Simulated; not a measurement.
# PbS: energy above lowest point against volume scale

Results calculated with an electronic-structure code, not measured. Free energy against uniform scaling of the volume at fixed shape and fractions; periodic cell, basis, potentials, k mesh and filling as listed.

The cell before it is scaled or strained (space group Cmcm, No. 63):
```
PbS
1.0
      2.0800    -5.9913     0.0000
      2.0800     5.9913     0.0000
      0.0000     0.0000     4.2793
Pb S
2 2
Direct
  0.86944 0.13056 0.75000
  0.13056 0.86944 0.25000
  0.64520 0.35480 0.75000
  0.35480 0.64520 0.25000
```

Settings of every row: functional LDA; dispersion none; potentials all-electron LAPW; k mesh 5x5x5; k shift 0x0x0; occupations fixed; smearing width 0 eV; spin none.

Limits: minimum outside the range; no spin-orbit coupling, which can matter with elements this heavy; the cell comes from a prototype or a list of computed structures and needn't be the stable phase.

```
row  volume scale  V (Å³/atom)  energy above lowest point (meV/atom)
  1          0.94       25.064                                     0
  2          0.96       25.598                                   2.5
  3          0.98       26.131                                   8.9
  4             1       26.664                                  18.9
  5          1.02       27.197                                    32
  6          1.04       27.731                                     ?
  7          1.06       28.264                                  66.2
```

Question: what energy above lowest point should row 6 give?

Worked fit of energy above lowest point. Take u = (V_r/V)^(2/3) − 1 with V_r = 26.398 Å³ an atom, which is twice the finite (Eulerian) strain; such expansions in the strain, on which the Birch-Murnaghan equation of state is built, carry the rest volume and the bulk modulus. The shown rows have u = 0.03517, 0.02073, 0.0068, -0.00666, -0.01968, -0.04451. Least squares give energy above lowest point = 13.51 − 742.4 × u + 10073 × u² + 3489 × u³ meV/atom; a parabola predicts inner rows, each left out in turn, worse (root mean square 0.076 against 0.037 meV/atom). All shown rows lie on it to the printed digit. The withheld row has u = -0.03231, so the fit gives 13.51 − 742.4 × (-0.03231) + 10073 × (-0.03231)² + 3489 × (-0.03231)³ = 47.9 meV/atom.

The calculation gave 47.8 meV/atom. The fit lies 0.1 meV/atom (0.15 % of the column's range) above it, one unit of the last digit.

Cost: 7 timed runs behind this (inputs of 4 atoms) took 34 to 35 s of wall time each (median 34 s), on one thread of Arm Neoverse V1. The hosts were shared, and the program was a development build.
